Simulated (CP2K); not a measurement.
A run of CP2K 2026.2 is set up as follows.

Contents of fe_scf.inp:

```
&GLOBAL
  PROJECT fe_scf
  RUN_TYPE ENERGY_FORCE
  PRINT_LEVEL LOW
&END GLOBAL
&FORCE_EVAL
  METHOD QS
  STRESS_TENSOR ANALYTICAL
  &DFT
    BASIS_SET_FILE_NAME BASIS_MOLOPT_UZH
    POTENTIAL_FILE_NAME POTENTIAL_UZH
    &MGRID
      CUTOFF 500
      REL_CUTOFF 60
      NGRIDS 4
    &END MGRID
    &QS
      METHOD GPW
      EPS_DEFAULT 1.0E-9
    &END QS
    &KPOINTS
      SCHEME MONKHORST-PACK 10 10 10
      GAMMA_CENTERED T
      SYMMETRY T
      SYMMETRY_BACKEND SPGLIB
    &END KPOINTS
    &SCF
      SCF_GUESS ATOMIC
      EPS_SCF 1.0E-6
      MAX_SCF 100
      ADDED_MOS 16
      CHOLESKY OFF
      EPS_EIGVAL 1.0E-7
      &DIAGONALIZATION ON
        ALGORITHM STANDARD
      &END DIAGONALIZATION
      &MIXING ON
        METHOD BROYDEN_MIXING
        ALPHA 0.4
        BETA 1.5
        NBUFFER 8
      &END MIXING
      &SMEAR ON
        METHOD FERMI_DIRAC
        ELECTRONIC_TEMPERATURE 580.23
      &END SMEAR
    &END SCF
    &XC
      &XC_FUNCTIONAL
        &GGA_X_PBE
        &END GGA_X_PBE
        &GGA_C_PBE
        &END GGA_C_PBE
      &END XC_FUNCTIONAL
    &END XC
    &PRINT
      &KPOINTS ON
      &END KPOINTS
      &MULLIKEN ON
      &END MULLIKEN
      &MO ON
        ENERGIES T
        OCCUPATION_NUMBERS T
        &EACH
          QS_SCF 0
        &END EACH
        ADD_LAST NUMERIC
      &END MO
      &E_DENSITY_CUBE ON
        STRIDE 2
      &END E_DENSITY_CUBE
      &V_HARTREE_CUBE ON
        STRIDE 2
      &END V_HARTREE_CUBE
      &ELF_CUBE ON
        STRIDE 2
      &END ELF_CUBE
    &END PRINT
  &END DFT
  &SUBSYS
    &CELL
      A 4.9986986306 0.0000000000 0.0000000000
      B -0.8331164384 2.3564091326 0.0000000000
      C -0.8331164384 -1.1782045663 2.0407101705
      PERIODIC XYZ
    &END CELL
    &COORD
      SCALED
      Fe  0.0000000000 0.0000000000 0.0000000000
      Fe  0.5000000000 0.0000000000 0.0000000000
    &END COORD
    &KIND Fe
      BASIS_SET DZVP-MOLOPT-PBE-GTH-q16
      POTENTIAL GTH-PBE-q16
    &END KIND
    &PRINT
      &ATOMIC_COORDINATES ON
      &END ATOMIC_COORDINATES
      &CELL ON
      &END CELL
    &END PRINT
  &END SUBSYS
  &PRINT
    &FORCES ON
    &END FORCES
    &STRESS_TENSOR ON
    &END STRESS_TENSOR
  &END PRINT
&END FORCE_EVAL
```

Potentials or basis: POTENTIAL_UZH Fe GTH-PBE-q16; DZVP-MOLOPT-PBE-GTH basis.

The run is started by

```sh
$ OMP_NUM_THREADS=1 cp2k.psmp -i fe_scf.inp -o fe_scf.out
```

Problem. What does it give for the pressure?

Solution. -25.5 GPa.

Problem. Predict the band gap on the k mesh.

Solution. None (metal or under the smearing width).

Caveat: the basis of atomic orbitals isn't converged, which shifts pressures, moduli and gaps; the run has no spin polarisation. Spin polarisation is off, so any magnetic state and its effect on volume and gap are missing.

Timing: the PBE single point behind this (2 atoms in its input) took 97 s (wall time) on one thread of Arm Neoverse V1. The host was shared with other jobs, which can slow a run.
